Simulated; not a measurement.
Input and command of a plane-wave DFT calculation:

```yaml
crystal:
  lattice:
    - [0.0, 3.449, 3.449]
    - [3.449, 0.0, 3.449]
    - [3.449, 3.449, 0.0]
  atoms:
    - { symbol: Hf, position: [0.0, 0.0, 0.0], spin: -0.12 }
    - { symbol: Hf, position: [0.25, 0.25, 0.25], spin: -0.12 }
    - { symbol: Co, position: [0.625, 0.625, 0.625], spin: 0.77 }
    - { symbol: Co, position: [0.125, 0.625, 0.625], spin: 0.77 }
    - { symbol: Co, position: [0.625, 0.625, 0.125], spin: 0.77 }
    - { symbol: Co, position: [0.625, 0.125, 0.625], spin: 0.77 }
basis:
  ecutwfc: 420
kpoints:
  mp_grid: { grid: [8, 8, 8] }
hamiltonian:
  xc: pbe
scf:
  occupations: { method: gaussian, width: 0.1 }
output:
  forces: true
  stress: true
  eigenvalues: true
  populations: true
  write_density: true
  write_potential: true
  elf: true
  volumetric_format: npy
magnetization:
  spin_polarized: true
relax:
  adjacent_minimum: "off"
  f_tol: 0.02
  max_steps: 70
  cell: { stress_tol: 0.1 }
```

```bash
dft run input.yaml --threads 2 --pin off --max-ram 5120MiB --backend cpu --events-out ev --progress --plain --runs-dir out
```

Processor: Arm Neoverse V1, 2 threads, on a host shared with other jobs.

Problem. How long does it run, and how much memory does it take?

Solution. About 76 s on 2 threads of Arm Neoverse V1, with other jobs on the host, peak memory 0.64 GiB. It solves 74 bands at 29 k points (the mesh reduced by the symmetry that the task leaves, which can be less than the crystal's) with about 1639 plane waves (on the last cell), in 40 SCF iterations over 3 ionic steps.